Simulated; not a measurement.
Bulk crystal (HgF2) after relaxation:

```cif
data_structure
_symmetry_space_group_name_H-M 'Fm-3m'
_symmetry_Int_Tables_number 225
_cell_length_a 5.6442
_cell_length_b 5.6442
_cell_length_c 5.6442
_cell_angle_alpha 90.000
_cell_angle_beta 90.000
_cell_angle_gamma 90.000
_cell_volume 179.81
loop_
_atom_site_label
_atom_site_type_symbol
_atom_site_symmetry_multiplicity
_atom_site_Wyckoff_symbol
_atom_site_fract_x
_atom_site_fract_y
_atom_site_fract_z
_atom_site_occupancy
Hg1 Hg 4 a 0.00000 0.00000 0.00000 1
F1 F 8 c 0.25000 0.75000 0.75000 1
```

Miller indices refer to the conventional cell of Fm-3m (No. 225), a = 5.644 Å, b = 5.644 Å, c = 5.644 Å, α = 90.00°, β = 90.00°, γ = 90.00°. The bulk's gap is 0.93 eV.

The (111) slab of 12 planes, 11.4 Å thick with 15 Å of vacuum as cut; outer planes F (top) and F (bottom).

Computed with DFT PBE, scalar-relativistic, plane waves, PAW. Plane waves to 420 eV, a k mesh through Γ of 9×9×1 on the computed 12-atom cell and Gaussian smearing (0.05 eV); no spin polarisation. A dipole correction removes the field between periodic images along c.

Results for the relaxed slab:

* Surface energy (mean of both faces): 0.23 J/m²
* Gap of the slab on the mesh: 1.15 eV
* Bulk valence band top under the vacuum level: 7.99 eV
* Bulk conduction band bottom under the vacuum level: 7.06 eV

Relaxation lowers the energy by 0.003 J/m² a face; the largest move is 0.026 Å.

```tsv
plane (bottom to top)	atoms	spacing to next, bulk (Å)	relaxed (Å)	change (%)
1	F	0.815	0.783	-3.9
2	Hg	0.815	0.807	-1.0
3	F	1.629	1.662	+2.0
4	F	0.815	0.807	-1.0
5	Hg	0.815	0.813	-0.2
6	F	1.629	1.634	+0.3
7	F	0.815	0.813	-0.2
8	Hg	0.815	0.807	-1.0
9	F	1.629	1.662	+2.0
10	F	0.815	0.807	-1.0
11	Hg	0.815	0.783	-3.9
12	F
```

Slabs this thin can still miss converged surface energies by a few hundredths of a J/m² and work functions by about a tenth of an eV. Other terminations of this plane can be more stable.

Spin-orbit coupling is left out, which matters for the bands of heavy elements. An odd k mesh misses the midpoints of the zone's edges, so a slab's gap and band edges read on it can be off.

Worked out: the slab's 12 atoms lie 0.404 eV above the same atoms in the bulk. Shared over two faces of 13.79 Å² this is 14.6 meV/Å², and 1 eV/Å² is 16.02 J/m², which gives 0.23 J/m². The cut crosses 2 bonds a cell (neighbours within 10 % of the shortest distances), so each costs 0.20 eV on this count.

Wall times, where recorded: PBE cell relaxation (3 atoms), 6.6 s; PBE single point (2 runs, 3 to 12 atoms), 1.4 to 21 s each; PBE relaxation (12 atoms), 63 s. They ran on 2 threads of Arm Neoverse V2. Launch command: `dft run input.yaml --threads 2 --pin off --max-ram 5632MiB --backend cpu --events-out ev --progress --plain --runs-dir out`. Each time covers all that its run computed. The hosts were shared, so the times are rough. The program was a development build.
